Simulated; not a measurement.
Crystal: NbRu.

```xyz
2
Lattice="3.1840 0.0000 0.0000 0.0000 3.1840 0.0000 0.0000 0.0000 3.1840" Properties=species:S:1:pos:R:3 pbc="T T T"
Ru    1.5920    1.5920    1.5920
Nb    0.0000    0.0000    0.0000
```

```yaml
Program: an electronic-structure code
Task: relaxation of cell and atoms
Functional: PBE
Dispersion: D4
Potentials_or_basis: built-in PAW
Cutoff: "420 eV (not typed: the program's choice for these potentials)"
k_mesh: 8 × 8 × 8
Occupations: fermi-dirac, width 0.05 eV
Spin: no spin polarisation
```

At the start: volume 16.14 Å³/atom.

Problem. Where does the relaxation end?

Solution. It ends after 4 steps and the volume is 15.72 Å³/atom (-2.6 %); space group Pm-3m (No. 221, to 0.05 Å).

The path:
```csv
step,energy change (eV),largest force (eV/Å),volume (Å³)
1,0.0000,0.0000,32.28
2,-0.0161,0.0000,31.51
3,-0.0162,0.0000,31.44
4,-0.0160,0.0000,31.44
```

Final structure:
```cif
data_structure
_symmetry_space_group_name_H-M 'P 1'
_symmetry_Int_Tables_number 1
_cell_length_a 3.1562
_cell_length_b 3.1562
_cell_length_c 3.1562
_cell_angle_alpha 90.000
_cell_angle_beta 90.000
_cell_angle_gamma 90.000
_cell_volume 31.44
loop_
_atom_site_label
_atom_site_type_symbol
_atom_site_fract_x
_atom_site_fract_y
_atom_site_fract_z
_atom_site_occupancy
Ru1 Ru 0.50000 0.50000 0.50000 1
Nb1 Nb 0.00000 0.00000 0.00000 1
```

Caveat: the plane-wave basis is chosen anew once the cell has moved, so the energies of steps on either side of that aren't comparable; pairwise dispersion overbinds metals, which lowers pressure and volume.

Run time: the PBE+D4 cell relaxation behind this (2 atoms in its input) took 4.9 s on 2 threads of Arm Neoverse V1, with a peak memory of 0.31 GiB. Command: `dft run input.yaml --threads 2 --pin off --max-ram 5632MiB --backend cpu --events-out ev --progress --plain --runs-dir out`. The host was shared with other jobs. The program was a development build.
